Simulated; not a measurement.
input.yaml

```yaml
crystal:
  lattice:
    - [1.7640143229, 1.1761416805, 6.4002629284]
    - [-1.8333478753, 1.058515672, 6.4418035773]
    - [-0.1365338877, -2.1157356725, 6.4002517343]
  atoms:
    - { symbol: "Y", position: [0.3122807341, 0.2488488441, 0.2153984379] }
    - { symbol: "Y", position: [0.7846015621, 0.7511511559, 0.6877192659] }
    - { symbol: C, position: [-0.0968822961, 0.0, 0.0968822961] }
basis:
  ecutwfc: 420
kpoints:
  mp_grid: { grid: [12, 12, 12] }
hamiltonian:
  xc: pbe
scf:
  occupations: { method: gaussian, width: 0.1 }
output:
  forces: true
  stress: true
  eigenvalues: true
```

Run as
```bash
dft run input.yaml --threads 1 --pin off --max-ram 1331MiB --backend cpu --events-out ev --progress --plain --runs-dir out
```

Theory: DFT PBE, scalar-relativistic, plane waves, PAW.

Abridged output:

```
Warning: 1 symmetry operations that the atoms keep within the bar at which the run's group was sought (crystal.symmetry.tolerance 1.0e-5, or twice it) were not taken beside the 1 unitary ones that the detection took (of a slab, those that keep its plane). ...
Pseudopotentials: kind: paw
Pseudopotential: Y, paw, valence charge 11, recommended cutoff 420 eV (normal)
Pseudopotential: C, paw, valence charge 4, recommended cutoff 420 eV (normal)
Functional definition: PBE
Crystal: 3 atoms, lattice volume = 74.510 Å³
Basis set: ecut = 420 eV, 1441 PW (Γ), FFT grids on a1−a2, a2−a3, a3, exchange–correlation on 50×50×96 points (8 copies of the dense FFT grid, shifted against one another)
Bands: 17, of which v1, the nominal top of the filled ones, is band 13 counted from 1 (12 counted from 0)
Symmetry: 1 space group operations
Space group: P1 (ITA 1), of the structure as read, at distance tolerance 4.2e-5 Å
k-points: 868 of 1728 (time reversal used)
Initial density: superposition of atomic densities (neutral atoms: chi_scale 0, normalization atom), corrected by the library's trained network
Initial wavefunctions: pseudopotential atomic-orbital guess
Functional: x = pbe(κ = 0.804, μ = 0.21951497), c = pbe(β = 0.06672455)
SCF iter   1: F=—  HF=-7948.438718 eV  |F-HF|=—  |Δ(HF+E_count)|=         —  Δρ=3.70e-3  dr2=2.23e-2  ethr=1.77e-3  ⟨swp⟩=5.0  Hψ=66795  notcnv=0
SCF iter   2: F=—  HF=-7948.435407 eV  |F-HF|=—  |Δ(HF+E_count)|=   3.31e-3  Δρ=2.52e-3  dr2=1.12e-2  ethr=8.59e-5  ⟨swp⟩=1.1  Hψ=21837  notcnv=0
SCF iter   3: F=—  HF=-7948.434075 eV  |F-HF|=—  |Δ(HF+E_count)|=   1.33e-3  Δρ=6.18e-4  dr2=9.51e-4  ethr=4.30e-5  ⟨swp⟩=1.8  Hψ=15442  notcnv=0
SCF iter   4: F=—  HF=-7948.433885 eV  |F-HF|=—  |Δ(HF+E_count)|=   1.90e-4  Δρ=2.85e-4  dr2=4.98e-5  ethr=3.66e-6  ⟨swp⟩=2.0  Hψ=15947  notcnv=0
SCF iter   5: F=—  HF=-7948.433895 eV  |F-HF|=—  |Δ(HF+E_count)|=   9.51e-6  Δρ=1.12e-4  dr2=1.57e-5  ethr=1.92e-7  ⟨swp⟩=3.0  Hψ=26650  notcnv=0
SCF iter   6: F=—  HF=-7948.433892 eV  |F-HF|=—  |Δ(HF+E_count)|=   2.26e-6  Δρ=3.11e-5  dr2=7.29e-7  ethr=6.05e-8  ⟨swp⟩=2.0  Hψ=18695  notcnv=0
SCF iter   7: F=-7948.433893 eV  HF=-7948.433893 eV  |F-HF|=6.36e-9  |Δ(HF+E_count)|=   1.73e-7  Δρ=6.54e-6  dr2=3.17e-8  ethr=3.85e-10  ⟨swp⟩=5.1  Hψ=64375  notcnv=0
SCF 1 converged in 7 iterations: F = -7948.433893 eV  dr2 = 3.17e-8
SCF converged after 7 iterations
Free energy (F): -7948.433893 eV
Harris-Foulkes:  -7948.433893 eV  (|F-HF|=6.36e-9)
Internal energy: -7948.424377 eV  (E = F + TS)
E sigma→0 (E₀):  -7948.429135 eV
Entropy (-TS):   -0.009515 eV (-3.172 meV/atom)
Fermi energy:    8.853839 eV
--- Per-component energies (eV) ---
  E_band       = -240.010250
  E_kinetic    = 696.044951
  E_local      = -1510.479078  (includes V_loc(G=0)·N_el)
  E_nonlocal   = 126.699470
  E_hartree    = 508.572678
  E_xc         = -394.408600
  E_vxc        = -457.221892  (∫ρ·V_xc dr)
  E_paw        = -5749.198153  (= ΣΔE_a)
  E_vpaw       = -112.198817  (= ΣTr[D̂ρ^β])
  E_aug_tail   = 0.000012  (compensation charges beyond the density's cutoff)
  E_ewald      = -1625.655656
  E_smearing   = -0.009515  (= −TS)
--- Forces (eV/Å), atoms counted from 1 ---
  atom   1  Y     -1.49795658    -0.56523413    -0.25945381
  atom   2  Y      0.25947510    -1.57993428     0.25944988
  atom   3  C      1.23850387     2.14520772     0.00000407
--- Stress (GPa, compression-positive) ---
        1.305033      -1.892699       5.474812
       -1.892699      -0.881511      -3.161118
        5.474812      -3.161118      -2.621425
  P = ⅓ Tr σ = -0.7326 GPa (-7.326 kbar)
--- Band table (eV; the first three rows and the last of 868) ---
  k-point 0: bands = ["-33.5420", "-33.4955", "-13.8522", "-13.4330", "-13.4294", "-13.3683", "-13.3568", "-13.3228", "-0.3789", "5.4487", "6.5583", "7.4938", "7.7058", "9.9479", "10.3922", "10.8957", "11.4835"]
  k-point 1: bands = ["-33.5392", "-33.4940", "-13.8435", "-13.4592", "-13.4365", "-13.3799", "-13.3648", "-13.3329", "-0.3295", "5.5562", "6.4432", "7.5710", "7.7368", "9.8724", "10.3933", "10.8784", "11.3808"]
  k-point 2: bands = ["-33.5313", "-33.4899", "-13.8206", "-13.5312", "-13.4613", "-13.4284", "-13.3729", "-13.3488", "-0.2001", "5.8397", "6.2545", "7.6260", "7.8292", "9.6417", "10.3413", "10.8456", "11.3594"]
  k-point 867: bands = ["-33.5371", "-33.5005", "-13.7794", "-13.4491", "-13.4291", "-13.4288", "-13.3559", "-13.3279", "-0.2881", "4.8913", "7.2293", "7.6031", "8.0801", "9.5737", "10.0959", "10.5880", "11.7277"]
```

The calculation finished and met its thresholds.

Time and hardware: the PBE single point behind this (3 atoms in its input) took 3 min of wall time on one thread (processor not recorded). The program was a development build.
